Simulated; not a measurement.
# Defect calculation, host WS$_{2}$

Level of theory: DFT PBE, scalar-relativistic, plane waves, PAW. (420 eV cutoff, 2×2×2 k-mesh, shifted by half a step, Gaussian smearing of 0.01 eV, collinear spin)

Host crystal, relaxed:

```
CELL_PARAMETERS angstrom
1.59387 0.92022 7.47445
-1.59387 0.92022 7.47445
0.00000 -1.84045 7.47445
ATOMIC_POSITIONS crystal
W 0.00068 0.00068 0.00068
S 0.40407 0.40407 0.40407
S 0.26395 0.26395 0.26395
```

Supercell of 39 atoms, rows in host cell vectors: -2 1 2; 2 -2 1; 1 2 -2. Atoms relax at the host's cell from a start displaced at random by 0.05 Å near the defect, so other minima may exist. The cell is small, so energies carry finite-size errors of tenths of an eV. The host's Kohn–Sham gap is 1.64 eV. Atoms are taken from and returned to the elements' standard states. Charged cells are corrected for image charges with the computed static dielectric tensor (mean 8.8) and aligned with the host's potential at far atoms (alignment terms reach 0.14 eV). No band-filling term is added, and the Fermi level counts from the host's valence band top.

Spin-orbit coupling is left out, which matters for the bands and energies of heavy elements. Starting moments were lost in some runs.

The defect is a foreign atom on a W site at (0.001, 0.001, 0.001) of the host cell.

```tsv
charge	E_f at the valence band top (eV)	over the neutral state (eV)	moment (μB)	largest move (Å)	atoms near the site
+1	0.24	0.44	0.50	0.01	6 S at 2.42 Å
0	-0.20	0.00	0.00	0.01	6 S at 2.42 Å
-1	1.84	2.04	0.99	0.02	2 S at 2.42 Å, 4 S at 2.43 Å
```

Among the charges computed the stable one is 0 at the valence band top and stays so across the gap. In charge +1, -1 the extra carrier would gain by moving to a band edge of the host, so it isn't bound in the gap. In charge +1, -1 the cell has partly filled bands: a level of the defect may be part filled, the carrier may sit in the host's bands, or levels may cross between the k points, so transitions that involve it are doubtful. Fractional moments come from partly filled bands of the small cell.

Q: Which element is it? Judge by the nearest distance in charge 0 and covalent radii.
A. Ta
B. Y
C. Cl
D. Mo
E. H

A: D. The nearest neighbour is S at 2.42 Å, and the summed covalent radii with S are 2.07 Å for Cl, 1.36 Å for H, 2.59 Å for Mo, 2.75 Å for Ta, 2.95 Å for Y, so Mo fits best. Bonds can miss such sums by a tenth of an ångström or more.

This form isn't the usual stable structure of the compound.

Timing: 7 of the runs behind this needed 3.3 s to 7.4 min of wall time each (median 25 s), on 1 to 10 threads of various AMD EPYC and Intel Xeon processors (where recorded). Of these: PBE single point, 8.5 s on 4 threads; PBE relaxation (3 runs), 5.4 to 7.4 min each on 4 threads. Launch command of the longest: `dft run input.yaml --threads 4 --pin off --max-ram 10240MiB --backend cpu --events-out ev --progress --plain --runs-dir out`. This isn't a like-for-like benchmark. Some machines were shared, and the program was a development build.
